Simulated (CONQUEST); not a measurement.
# SnTe under changes of volume

One of the cells (31.281 Å³/atom); the others are scaled copies at fixed shape and fractional positions:

```xyz
4
Lattice="4.4560 0.0000 0.0000 0.0000 4.4560 0.0000 0.0000 0.0000 6.3017" Properties=species:S:1:pos:R:3 pbc="T T T"
Te    0.0000    0.0000    3.1509
Te    2.2280    2.2280    0.0000
Sn    0.0000    0.0000    0.0000
Sn    2.2280    2.2280    3.1509
```

* Program: CONQUEST 1.3
* Functional: PBE
* Potentials or basis: PseudoDojo NC PBE, SZP, grid of 48 × 48 × 60 points
* k mesh: 6 × 6 × 4
* Occupations: fermi-dirac, width 0.05 eV
* Spin: no spin polarisation

| volume (Å³/atom) | energy over the lowest point (meV/atom) | pressure (GPa) |
| --- | --- | --- |
| 29.404 | 88.35 | 7.3 |
| 30.030 | 62.79 | 5.8 |
| 30.656 | 41.73 | 4.9 |
| 31.281 | ? | ? |
| 31.907 | 13.48 | 2.5 |
| 32.532 | 5.02 | 1.8 |
| 33.158 | 0.00 | 0.8 |

**Question.** What does the run at 31.281 Å³/atom give?

**Answer.** Energy over the lowest point 25.09 meV/atom; pressure 3.5 GPa.

Worked out: A Birch-Murnaghan fit of order 3 (a polynomial in V^(-2/3)) to the other rows has its minimum at 33.87 Å³/atom, just outside them, with B0 = V·E''(V) = 39 GPa and B' = 3.9. It gives 25.61 meV/atom at 31.281 Å³/atom, against the run's 25.09, and -dE/dV = 3.6 GPa, against 3.5.

Energies are extrapolated to zero smearing.

Caveats: the atomic basis is small; the basis of atomic orbitals isn't converged, which shifts pressures, moduli and gaps; the run breaks the cell's symmetry a little (some runs).

Timing: 7 timed runs behind this (PBE equation of state) took 38 to 47 s of wall time each (median 41 s), on one thread of Intel Xeon Platinum 8375C (Ice Lake). Launch command: `Conquest`. The hosts were shared with other jobs.
